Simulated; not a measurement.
Starting structure of a cell relaxation (symmetry kept):

```xyz
4
Lattice="2.9570 -2.5104 0.0000 2.9570 2.5104 0.0000 0.0000 0.0000 5.2529" Properties=species:S:1:pos:R:3 pbc="T T T"
H     2.9570   -2.2456    4.3193
H     2.9570    2.2456    1.6928
Cl    2.9570   -1.3576    0.0406
Cl    2.9570    1.3576    2.6670
```

All numbers below come from an electronic-structure code, DFT PBE+D3(BJ), scalar-relativistic, plane waves, PAW.

Cutoff 420 eV; k points 6×6×4 on the computed 4-atom cell (Γ-centred); Gaussian smearing, width 0.02 eV; no spin polarisation.

What does it relax to?

The volume goes down by 0.14 Å³/atom to 19.36 Å³/atom, and the energy falls by 1.0 meV/atom. Final structure:
```yaml
crystal:
  lattice:
    - [3.03966, -2.50078, 0.00000]
    - [3.03966, 2.50078, 0.00000]
    - [0.00000, 0.00000, 5.09356]
  atoms:
    - { symbol: H, position: [0.94477, 0.05523, 0.82008] }
    - { symbol: H, position: [0.05523, 0.94477, 0.32008] }
    - { symbol: Cl, position: [0.76446, 0.23554, 0.00992] }
    - { symbol: Cl, position: [0.23554, 0.76446, 0.50992] }
```

Run time: a run of the PBE+D3(BJ) cell relaxation behind this (4 atoms in its input) took 31 s (wall time) on one thread of Arm Neoverse V1. The command was `dft run input.yaml --threads 1 --pin off --max-ram 2560MiB --backend cpu --events-out ev --progress --plain --runs-dir out`. The host was shared, and the program was a development build.
